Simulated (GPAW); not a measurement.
GaAs:

```xyz
4
Lattice="3.9936 0.0000 0.0000 -1.9968 3.4586 0.0000 0.0000 0.0000 6.5861" Properties=species:S:1:pos:R:3 pbc="T T T"
As    1.9968    1.1529    5.7564
As    0.0000    2.3057    2.4633
Ga    1.9968    1.1529    3.2929
Ga    0.0000    2.3057    6.5860
```

Measurements of this composition are mostly on another form, of space group No. 216.

Base run:

| Quantity | Value |
| --- | --- |
| Program | GPAW 26.7.0 |
| Functional | PBEsol |
| Potentials or basis | PAW data sets generated in the run's folder for this functional |
| Cutoff | 450 eV |
| Basis | pw |
| k mesh | 6 × 6 × 4 |
| Occupations | fermi-dirac, width 0.05 eV |
| Spin | no spin polarisation |

Its results: band gap on the k mesh 0.46 eV, direct.

**Question.** The run is repeated on the same cell with these changes: functional from PBEsol to TB-mBJ; potentials or basis from PAW data sets generated in the run's folder for this functional to GPAW PAW data sets for LDA (gpaw-data 1.2.1); cutoff from 450 eV to 600 eV. What comes out?

**Answer.** Band gap on the k mesh 1.54 eV, direct.

Caveats: a model potential gives levels but no total energy (some runs).

A k mesh can miss the band edges.

Wall-clock times with 4 atoms in the input: PBEsol single point, 12 s on one thread of AMD EPYC 7R43 (Zen 3); TB-mBJ single point, 71 s on one thread of Arm Neoverse V2. The times give a sense of scale, and aren't a controlled comparison. The hosts were shared with other jobs, which can slow a run.
